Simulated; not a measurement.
**KMnF₃**

Computed with an electronic-structure code (plane waves, PAW, 500 eV cutoff): r²SCAN, scalar-relativistic, collinear spin, Γ-centred 6×6×6 mesh, 0.05 eV Gaussian smearing; PAW files: the program's generated set soft_2.

```
K Mn F
1.0
     4.18633    0.00000    0.00000
     0.00000    4.18633    0.00000
     0.00000    0.00000    4.18633
K Mn F
1 1 3
Direct
  0.50000 0.50000 0.50000
  0.00000 0.00000 0.00000
  0.50000 0.00000 0.00000
  0.00000 0.50000 0.00000
  0.00000 0.00000 0.50000
```

The chain of runs began from a measured cell (COD), expanded in volume.

Magnetic state: ferromagnetic, site spin moments Mn 4.23; F 0.07 μB.

The cell is relaxed to zero pressure at this level.

The cell has space group Pm-3m (read at 0.01 Å). In it the stress is 0.01, 0.01, 0.01, 0.00, 0.00, 0.00 GPa and the largest force component 0.000 eV/Å. Each change below starts from this cell, without further relaxation. Stress is in GPa, positive in compression, in the order xx, yy, zz, yz, xz, xy; energies are counted from the cell above.

One atom was moved along a Cartesian axis, and these forces appeared. Which atom, and about how far?
```tsv
atom	Fx (eV/Å)	Fy	Fz
K1	0.000	0.015	0.000
Mn2	0.000	0.336	0.000
F3	0.000	0.070	0.000
F4	0.000	-0.492	0.000
F5	0.000	0.070	0.000
```

Atom 4 (F) is moved by 0.05 Å along y; the energy changes by 12.2 meV per cell.

What stress follows from an engineering strain of 1 % in xx, atoms carried along?

-1.23, -0.41, -0.41, 0.00, 0.00, 0.00 GPa; the energy changes by 2.9 meV per cell. The gap on the mesh goes from 2.02 eV to 1.99 eV.
The change of the stress over the strain gives a clamped-atom stiffness of about 124 GPa for this component, a secant value that lies under the elastic constant in tension and over it in compression, by several per cent for each per cent of strain.
In a harmonic crystal the energy would rise by V(½Cε² − σ₀ε), with σ₀ the stress of the unstrained cell, = 2.8 meV, which matches.

All atoms and the cell are disturbed at random:
```xyz
5
Lattice="4.2108 -0.0396 -0.0076 -0.0396 4.1823 -0.0565 -0.0076 -0.0565 4.2458" Properties=species:S:1:pos:R:3 pbc="T T T"
K     2.0083    1.8859    2.0133
Mn   -0.2077   -0.0543    0.1847
F     2.2536    0.0330   -0.3214
F     0.0884    2.1830    0.0849
F     0.0211    0.0385    2.2202
```
Give the energy change, the stress and the forces.

651.8 meV per cell; stress 8.29, 0.96, -0.91, 0.46, 2.62, -0.84 GPa. Spin moments: Mn 3.85; F 0.09, 0.07 μB.
| atom | Fx (eV/Å) | Fy | Fz |
| --- | --- | --- | --- |
| K1 | -0.045 | 0.178 | 0.314 |
| Mn2 | 2.772 | 0.674 | -0.166 |
| F3 | -2.875 | 0.159 | -0.063 |
| F4 | 0.053 | -1.013 | 0.115 |
| F5 | 0.094 | 0.002 | -0.200 |

Kohn–Sham gaps of semilocal functionals lie under measured ones, often by a third or more. The run wasn't fully tested for a lower electronic state. Site moments are of spin, integrated over atomic spheres. Only parallel moments were tried, so the real magnetic order may be another.

Cost: 4 timed runs behind this (inputs of 5 atoms) took 11 to 45 s of wall time each, on 4 threads of Arm Neoverse V2. Launch command: `dft run input.yaml --threads 4 --pin off --max-ram 7168MiB --backend cpu --events-out ev --progress --plain --runs-dir out`. The hosts were shared with other jobs. The program was a development build.
